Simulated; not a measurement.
All numbers below come from an electronic-structure code, DFT PBE, scalar-relativistic, plane waves, PAW. Settings: cutoff 420 eV, Γ-centred meshes spaced at most about 0.3 Å⁻¹, and about 0.25 Å⁻¹ or finer for metals (2π included), Gaussian smearing. Spin is collinear in cells that carry moments; the others ran without spin or lost their moments.

All energies are static (0 K, no zero-point motion).

Question: Order these relaxed structures of Cr3B4 by energy, lowest first, with the energy over the lowest of them.
1.
(no moments)
Space group R-3m:H (No. 166). a = 2.949 Å, b = 2.949 Å, c = 23.061 Å, α = 90.00°, β = 90.00°, γ = 120.00°
```csv
atom,site,symmetry,x,y,z
Cr,6c,3m,0.0000,0.0000,0.1224
Cr,3a,-3m,0.0000,0.0000,0.0000
B,6c,3m,0.3333,0.6667,0.0643
B,6c,3m,0.6667,0.3333,0.0651
```

2.
(no moments)
Space group Immm (No. 71). a = 2.919 Å, b = 2.938 Å, c = 13.019 Å, α = 90.00°, β = 90.00°, γ = 90.00°
```json
{"atom": "Cr", "site": "4i", "symmetry": "mm2", "x": "0.0000", "y": "0.0000", "z": "0.8142"}
{"atom": "Cr", "site": "2d", "symmetry": "mmm", "x": "0.0000", "y": "0.5000", "z": "0.0000"}
{"atom": "B", "site": "4i", "symmetry": "mm2", "x": "0.0000", "y": "0.0000", "z": "0.6400"}
{"atom": "B", "site": "4j", "symmetry": "mm2", "x": "0.0000", "y": "0.5000", "z": "0.5664"}
```

3.
(parallel moments up to 1.1 μB)
Space group Cmmm (No. 65). a = 4.867 Å, b = 8.045 Å, c = 3.018 Å, α = 90.00°, β = 90.00°, γ = 90.00°
| atom | site | symmetry | x | y | z |
| --- | --- | --- | --- | --- | --- |
| Cr | 4i | m2m | 0.5000 | 0.1603 | 0.0000 |
| Cr | 2a | mmm | 0.0000 | 0.0000 | 0.0000 |
| B | 4h | 2mm | 0.6868 | 0.0000 | 0.5000 |
| B | 4f | ..2/m | 0.2500 | 0.2500 | 0.5000 |

Answer: 2 (0 meV/atom), 1 (118 meV/atom), 3 (378 meV/atom). Counting B atoms around Cr (those within 1.25 times the shortest such distance or 1.15 times the sum of covalent radii, 1.27 where that leaves under three; a slash parts the counts of unlike sites): cell 2 has Cr 7/12; cell 1 has Cr 6/12; cell 3 has Cr 4/8. Cell 2 holds B–B chains (shortest 1.73 Å); cell 1 holds B–B nets (shortest 1.70 Å); cell 3 holds B–B pairs (shortest 1.82 Å). Origin: cell 1 and cell 3, invented; cell 2, reached from a cell as deposited in COD. Shaken at random and relaxed again, cell 2 came back.

A magnetic state wasn't ruled out in cells without spin, among them Immm. Another magnetic order may lie lower. Cells without such a test can be saddle points. Some types were kept out of the candidates beforehand, so the set may lack a known form.
